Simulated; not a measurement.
**EuZnGe (P6_3/mmc): other levels of theory at one geometry**

The task here is to estimate one member of a computed series from the others.

Method: DFT at several levels, plane waves, PAW.

3 further runs of the same task are left out: 2 that didn't finish, 1 set aside as unsound or not needed. Runs told in other sessions of the task aren't counted.

## Starting point

It takes space group P6_3/mmc (No. 194, hexagonal). The conventional cell has a = 4.359 Å, b = 4.359 Å, c = 8.769 Å, α = 90.00°, β = 90.00°, γ = 120.00°. Eu (site symmetry -3m) is surrounded by 6 Ge at 3.34 Å and 6 Zn at 3.34 Å. Ge (site symmetry -6m2) has 3 Zn at 2.52 Å in its first shell of neighbours. Zn (site symmetry -6m2) is surrounded by 3 Ge at 2.52 Å.

As a file:

```cif
data_structure
_symmetry_space_group_name_H-M 'P 1'
_symmetry_Int_Tables_number 1
_cell_length_a 4.3590
_cell_length_b 4.3590
_cell_length_c 8.7694
_cell_angle_alpha 90.000
_cell_angle_beta 90.000
_cell_angle_gamma 120.000
_cell_volume 144.30
loop_
_atom_site_label
_atom_site_type_symbol
_atom_site_fract_x
_atom_site_fract_y
_atom_site_fract_z
_atom_site_occupancy
Eu1 Eu 0.00000 0.00000 0.50000 1
Eu2 Eu 0.00000 0.00000 0.00000 1
Ge1 Ge 0.66667 0.33333 0.25000 1
Ge2 Ge 0.33333 0.66667 0.75000 1
Zn1 Zn 0.66667 0.33333 0.75000 1
Zn2 Zn 0.33333 0.66667 0.25000 1
```

An earlier run at PBE+U (U_eff = 6 eV on Eu 4f) left this cell at 24.050 Å³/atom and 0.00 GPa (6×6×4 mesh), metallic, spin moments in the atoms' spheres Eu 6.93 μB.

Levels to run: PBE+U with U = 2 eV on Eu 4f; PBE+U with U = 5 eV on Eu 4f; PBE+U with U = 1 eV on Eu 4f; PBE+U+SOC with U = 6 eV on Eu 4f, moments along [001]; HSE06. Hardware: 4 threads of Arm Neoverse V2, shared host.

Set-up of the first run:

Contents of input.yaml:

```yaml
crystal:
  lattice:
    - [4.3589932557, 0.0, 0.0]
    - [-2.1794966279, 3.7749988944, 0.0]
    - [0.0, 0.0, 8.7694069604]
  atoms:
    - { symbol: Eu, position: [0.0, 0.0, 0.5], spin: 7.63 }
    - { symbol: Eu, position: [0.0, 0.0, 0.0], spin: 7.63 }
    - { symbol: Ge, position: [0.6666666667, 0.3333333333, 0.25] }
    - { symbol: Ge, position: [0.3333333333, 0.6666666667, 0.75] }
    - { symbol: Zn, position: [0.6666666667, 0.3333333333, 0.75] }
    - { symbol: Zn, position: [0.3333333333, 0.6666666667, 0.25] }
basis:
  ecutwfc: 420
  ecutrho_ratio: 4
kpoints:
  mp_grid: { grid: [6, 6, 4] }
hamiltonian:
  xc: pbe
  hubbard: { sites: [{ species: Eu, l: f, u_eff: 2.0 }] }
scf:
  occupations: { method: gaussian, width: 0.05 }
  lower_state_search: "off"
output:
  forces: true
  stress: true
  eigenvalues: true
  populations: true
  hubbard: { sites: [{ species: Eu, l: f }] }
  dos: { projected: true, de: 0.02 }
magnetization:
  spin_polarized: true
checkpoint:
  read: start.run
  write: ck
  compress: false
  write_wavefunctions: false
  write_every: 100000
```

start.run holds the state of a PBE+U run on this cell.

On the command line:

```bash
$ dft run input.yaml --threads 4 --pin off --max-ram 7168MiB --backend cpu --events-out ev --progress --plain --runs-dir out
```

Steps of the session up to this table: PBE+U with U = 2 eV on Eu 4f; PBE+U with U = 5 eV on Eu 4f; PBE+U with U = 1 eV on Eu 4f; Seeding on a coarse mesh: PBE+U+SOC with U = 6 eV on Eu 4f, moments along [001]; PBE+U+SOC with U = 6 eV on Eu 4f, moments along [001]; HSE06.

One table of the session follows, with a row left open; its other results are not shown here.

| level | pressure (GPa) | largest spin moment (μB) |
| --- | --- | --- |
| PBE+U with U = 6 eV on Eu 4f | 0.0 | 6.93 |
| PBE+U with U = 1 eV on Eu 4f | -1.5 | 6.84 |
| PBE+U with U = 2 eV on Eu 4f | ? | ? |
| PBE+U with U = 5 eV on Eu 4f | -0.2 | 6.93 |
| PBE+U+SOC with U = 6 eV on Eu 4f, moments along [001] | -0.1 | 6.89 |
| HSE06 | -0.2 | 6.94 |

Q: Estimate the row for PBE+U with U = 2 eV on Eu 4f from the others.

**Answer.** pressure (GPa): -1.0; largest spin moment (μB): 6.87. In the column «pressure (GPa)» it lies between PBE+U with U = 1 eV on Eu 4f (-1.5) and PBE+U with U = 5 eV on Eu 4f (-0.2).

The pressure runs from -1.5 GPa (PBE+U with U = 1 eV on Eu 4f) to 0.0 GPa (PBE+U with U = 6 eV on Eu 4f); a negative pressure means that level wants a smaller cell, a positive one a larger cell. The runs with HSE06 read the same PAW datasets as PBE, not ones made for them. Runs that start from the base's state can stay on it, so another U may have a lower state that wasn't reached. Total energies of different levels have different zeros and can't be compared.

Limits of these values: Warnings in the runs' records: filled band counts differ across k points, stress scf threshold loose, stability check not made, stress exchange threshold loose.

Cost: 7 timed runs behind this (inputs of 6 atoms) took 8.4 s to 3.9 min of wall time each (median 54 s), on 4 threads of Arm Neoverse V2. For example: PBE+U single point (3 runs), 8.4 to 13 s each; PBE+U single point with spin-orbit coupling (2 runs), 70 s each; HSE06 single point, 3.9 min. This isn't a like-for-like benchmark. The machines were shared with other jobs. The program was a development build.
